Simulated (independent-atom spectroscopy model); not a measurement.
# Simulated characterisation of Sr₂CoWO₆

Density 6.915 g/cm³ (from a cell in the Crystallography Open Database); formula mass 514 g/mol; mass fractions Sr 34.1 %, Co 11.5 %, W 35.8 %, O 18.7 %.

**X-ray fluorescence.** Calculated with the Sherman equation for a thick sample under monochromatic light: primary fluorescence only, ideal detector. Only a fixed set of main lines is modelled (Kα, Kβ; from Sc Lℓ, Lη, Lα, Lβ1-4,6,15, Lγ1-3; from Gd Mα and Mβ, which are rough), and Siegbahn partners within 80 eV are merged at their weighted mean. Lines under 1 keV or 0.3 % are left out.

Conditions: 22.163 keV photons, incidence 45°, take-off 45° from the surface.

```
energy (keV)  assignment  relative intensity  depth (μm)
       1.806    Sr Lα1,2                0.33        0.88
       6.925    Co Kα1,2                 5.0         5.3
       7.387        W Lℓ                0.58         6.1
       7.649    Co Kβ1,3                0.82         6.5
       8.391     W Lα1,2                13.0         6.4
       9.525       W Lβ4                 1.7         8.1
       9.672       W Lβ1                11.6         8.3
       9.819       W Lβ3                 2.2         8.6
       9.960    W Lβ2,15                 3.2         8.8
      11.285       W Lγ1                 2.0         7.7
      11.646     W Lγ2,3                0.83         7.0
      14.142    Sr Kα1,2               100.0         9.1
      15.832    Sr Kβ1,3                19.0          11
      16.085      Sr Kβ2                 2.5          11
```

The depth is the 1/e sampling depth of each line in this geometry.

**Photoelectron survey.** Simulated without chemical shifts from Dirac-Slater cross sections, dipole angular factors and TPP-2M paths; analyser transmission is flat. The TPP-2M gap parameter is set to 0, which shortens the paths if the solid is an insulator. Listed are full shells bound by more than 14 eV, with kinetic energy above 150 eV and area above 1 % of the strongest (a doublet is listed only if both partners pass the cuts on binding and kinetic energy, and then whole if its stronger partner passes 1 %); Auger lines and the 2s levels of N, O and F are left out, and shallow levels are bands in real solids.

Conditions: photon energy 1486.7 eV, 54.7° between source and analyser.

```tsv
binding energy (eV)	assignment	relative intensity
20.1	Sr 4p3/2	8.0
21.6	Sr 4p1/2	4.2
31.4	W 4f7/2	42.7
33.6	W 4f5/2	33.6
36.8	W 5p3/2	6.4
38.9	Sr 4s	4.6
45.3	W 5p1/2	2.9
58.9	Co 3p3/2	9.8
59.9	Co 3p1/2	5.1
75.6	W 5s	2.9
101.0	Co 3s	6.2
134.2	Sr 3d5/2	44.1
136.0	Sr 3d3/2	30.4
243.5	W 4d5/2	67.3
255.9	W 4d3/2	46.2
270.0	Sr 3p3/2	60.3
280.3	Sr 3p1/2	30.9
358.7	Sr 3s	24.6
423.6	W 4p3/2	32.3
490.4	W 4p1/2	12.5
532.0	O 1s	100.0
594.1	W 4s	10.1
778.1	Co 2p3/2	56.3
793.2	Co 2p1/2	28.7
925.1	Co 2s	19.2
```

**Electron-excited X-ray lines.** Calculated thin-foil intensities (RBEB ionisation, xraylib yields and rates) for an ideal detector. Only a fixed set of main lines is modelled (Kα, Kβ; from Sc Lℓ, Lη, Lα, Lβ1-4,6,15, Lγ1-3; from Gd Mα and Mβ, which are rough), and Siegbahn partners within 80 eV are merged at their weighted mean. Lines under 0.5 % are left out.

Conditions: 80 keV beam, spectrum up to 20 keV.

Peaks as energy (keV) (assignment, relative intensity): 0.525 (O Kα1,2, 100.0), 0.678 (Co Lℓ, 2.3), 0.693 (Co Lη, 0.62), 0.776 (Co Lα1,2, 26.5), 0.791 (Co Lβ1, 7.6), 0.866 (Co Lβ3,4, 1.5), 1.582 (Sr Lℓ, 2.6), 1.649 (Sr Lη, 0.95), 1.773 (W Mα1,2, 50.7), 1.806 (Sr Lα1,2, 64.2), 1.834 (W Mβ, 16.0), 1.872 (Sr Lβ1, 27.5), 1.943 (Sr Lβ3,4, 3.8), 6.925 (Co Kα1,2, 26.6), 7.387 (W Lℓ, 1.1), 7.649 (Co Kβ1,3, 3.6), 8.391 (W Lα1,2, 24.3), 9.525 (W Lβ4, 1.6), 9.672 (W Lβ1, 10.6), 9.819 (W Lβ3, 2.0), 9.960 (W Lβ2,15, 4.3), 11.285 (W Lγ1, 2.0), 11.646 (W Lγ2,3, 0.90), 14.142 (Sr Kα1,2, 27.5), 15.832 (Sr Kβ1,3, 4.3), 16.085 (Sr Kβ2, 0.56).

**Electron mean free paths.** Computed with TPP-2M (inelastic) and free-atom Dirac partial waves (elastic, transport); the effective attenuation length for overlayers is L = λ(1 − 0.738 ω) with albedo ω = λ/(λ + λ_tr). The TPP-2M gap parameter is set to 0, which shortens the paths if the solid is an insulator. Both formulas are extrapolated above 2 keV.

TPP-2M valence count per formula unit: 55; free-electron plasmon energy 24.8 eV.

| energy (eV) | inelastic λ (nm) | elastic (nm) | transport (nm) | albedo | attenuation length (nm) |
| --- | --- | --- | --- | --- | --- |
| 200 | 0.616 | 0.344 | 1.21 | 0.338 | 0.463 |
| 700 | 1.36 | 0.729 | 3.74 | 0.267 | 1.09 |
| 1000 | 1.77 | 0.902 | 5.58 | 0.240 | 1.45 |
| 1200 | 2.03 | 1.01 | 6.98 | 0.225 | 1.69 |
| 1630 | 2.57 | 1.22 | 10.2 | 0.201 | 2.19 |
| 2000 | 3.02 | 1.39 | 13.3 | 0.185 | 2.61 |
| 3420 | 4.64 | 1.98 | 28.0 | 0.142 | 4.16 |
| 5000 | 6.35 | 2.56 | 48.2 | 0.116 | 5.80 |
